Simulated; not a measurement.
Runs of the program on LuBi2ClO4. Symmetry: P4/mmm, No. 123, tetragonal system. The conventional cell has a = 3.823 Å, b = 3.823 Å, c = 8.856 Å, α = 90.00°, β = 90.00°, γ = 90.00°. Bi (site symmetry 4mm) has 4 O at 2.23 Å as nearest neighbours. Lu (site symmetry 4/mmm) is surrounded by 8 O at 2.34 Å. Cl (site symmetry 4/mmm) has 8 Bi at 3.33 Å and 8 O at 3.63 Å and 4 Cl at 3.82 Å as nearest neighbours. Around O (site symmetry 2mm) lie 2 Bi at 2.23 Å and 2 Lu at 2.34 Å.

```tsv
task	level	cell	cutoff (eV)	points for each segment of the path	gap on the mesh (eV)	pressure (GPa)	relaxed volume (Å³/atom)	largest force (eV/Å)
band structure	LDA	as given	420	10	1.25	-4.8	-	(d)
band structure	r2SCAN	as given	500	10	1.86	0.1	-	0.44
band structure	PBEsol	as given	420	10	(b)	(a)	-	0.19
relaxation of cell and atoms	r2SCAN	relaxed	500	-	1.98	0.0	16.41	-
relaxation of cell and atoms	PBEsol	relaxed	420	-	(c)	0.0	16.06	-
```

Alike in all rows: potentials or basis built-in PAW; no spin polarisation; k mesh 7 × 7 × 3; smearing fermi-dirac 0.05 eV.

Fill in the values left out.

(a) -1.1; (b) 1.28; (c) 1.30; (d) 0.47.

Caveats: spin-orbit coupling is left out, which as a rule narrows the gap of such compounds by several tenths of an eV; the PAW data sets come from PBE, with cores solved anew for the run's functional, which leaves a small shift of forces and pressure; the k mesh misses the band edges, so the gap on the mesh is wider than the one along the path (some runs); odd divisions of the mesh miss points on the zone boundary, where band edges often lie, so the gap on the mesh can be too wide (some runs); the plane-wave basis is chosen anew once the cell has moved, so the energies of steps on either side of that aren't comparable (some runs).

A k mesh can miss the band edges, and the runs leave out spin-orbit coupling on Bi, Lu.

Wall times with 8 atoms in the input: LDA band structure, 21 s; PBEsol band structure, 21 s; r2SCAN band structure, 26 s; PBEsol cell relaxation, 28 s; r2SCAN cell relaxation, 64 s. They ran on 4 threads of Intel Xeon at 2.5 GHz (Skylake/Cascade Lake). Launch command: `dft run input.yaml --threads 4 --pin off --max-ram 11264MiB --backend cpu --events-out ev --progress --plain --runs-dir out`. Each time covers all that its run computed. The hosts were shared, and the program was a development build.
